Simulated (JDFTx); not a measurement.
**SnS: equation of state with PBE**

Crystal: SnS.

```xyz
2
Lattice="0.0000 2.9000 2.9000 2.9000 0.0000 2.9000 2.9000 2.9000 0.0000" Properties=species:S:1:pos:R:3 pbc="T T T"
Sn    2.9000    2.9000    2.9000
S     0.0000    0.0000    0.0000
```

Measurements of this composition are mostly on another form, of space group No. 62.

```json
{"Program": "JDFTx 1.7.0 (patched build)", "Task": "equation of state", "Functional": "PBE", "Potentials or basis": "PseudoDojo-SR-PBE-0.5-standard with smoothed tails", "Cutoff": "980 eV", "Density cutoff": "7837 eV", "k mesh": "8 × 8 × 8", "Occupations": "fermi-dirac, width 0.05 eV", "Spin": "no spin polarisation"}
```

```
Equilibrium volume                      : 24.98 Å³/atom
Bulk modulus                            : 54 GPa
Pressure derivative of the bulk modulus : 4.1
```

Energy against volume, from the lowest point:
| volume (Å³/atom) | energy (meV/atom) |
| --- | --- |
| 22.926 | 32.85 |
| 23.413 | 18.39 |
| 23.901 | 8.37 |
| 24.389 | 2.37 |
| 24.877 | 0.00 |
| 25.365 | 0.92 |
| 25.852 | 4.80 |

PBE usually gives volumes a little too large and moduli too small. Zero-point motion and thermal expansion aren't in these numbers.
